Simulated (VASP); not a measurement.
Runs of VASP 6.6.1 on GaAs. The structure is hexagonal, space group P6_3mc (No. 186). Conventional cell: a = 3.994 Å, b = 3.994 Å, c = 6.586 Å, α = 90.00°, β = 90.00°, γ = 120.00°. Ga (site symmetry 3m) is surrounded by 4 As at 2.45 to 2.46 Å. As (site symmetry 3m) is surrounded by 4 Ga at 2.45 to 2.46 Å. Measurements of this composition are mostly on another form, of space group No. 216.

```tsv
task	level	potentials or basis	cell	k mesh	cutoff (eV)	mesh quality	gap on the mesh (eV)	pressure (GPa)	relaxed volume (Å³/atom)
relaxation of cell and atoms	PBE	VASP PAW PBE potentials, release 64 (Ga_d, As)	relaxed	12 × 12 × 6	600	not flagged	(d)	0.0	(a)
relaxation of cell and atoms	PBE+D3(BJ)	VASP PAW PBE potentials, release 64 (Ga_d, As)	relaxed	12 × 12 × 6	600	not flagged	0.42	0.0	22.91
relaxation of cell and atoms	LDA	VASP PAW LDA potentials, release 64 (Ga_d, As)	relaxed	12 × 12 × 6	600	not flagged	0.51	0.0	22.06
single point	PBEsol	VASP PAW PBE potentials, release 64 (Ga_d, As)	as given	12 × 12 × 6	520	not flagged	0.41	(b)	-
relaxation of cell and atoms	PBEsol	VASP PAW PBE potentials, release 64 (Ga_d, As)	relaxed	6 × 6 × 2	600	coarse	0.45	0.0	22.66
relaxation of cell and atoms	RPBE	VASP PAW PBE potentials, release 64 (Ga_d, As)	relaxed	12 × 12 × 6	600	not flagged	0.07	0.0	24.49
relaxation of cell and atoms	PBEsol	VASP PAW PBE potentials, release 64 (Ga, As)	relaxed	12 × 12 × 6	580	not flagged	0.41	0.0	22.93
relaxation of cell and atoms	PBEsol	VASP PAW PBE potentials, release 64 (Ga_d, As)	relaxed	12 × 12 × 6	600	not flagged	(c)	0.0	22.69
```

Alike in all rows: no spin polarisation; smearing gaussian 0.1 eV.

Problem. Fill in the values left out.

Solution. (a) 23.76; (b) -0.2; (c) 0.43; (d) 0.16.

Caveats: some runs use coarse meshes; the PAW data sets were made with another functional, which shifts forces and pressure a little (some runs).

A k mesh can miss the band edges, and the runs leave out spin-orbit coupling on As, Ga.

The runs don't all hold the same shells in valence.

Wall-clock times with 4 atoms in the input: PBEsol single point, 69 s; PBEsol cell relaxation (3 runs), 58 s to 2.3 min each; PBE+D3(BJ) cell relaxation, 2.4 min; LDA cell relaxation, 3.6 min; PBE cell relaxation, 4.6 min; RPBE cell relaxation, 5.5 min. They ran on one MPI rank of Intel Xeon 6975P-C (Granite Rapids). Launch command: `mpirun -np 1 vasp_std > vasp.out`. This isn't a like-for-like benchmark. The hosts were shared with other jobs.
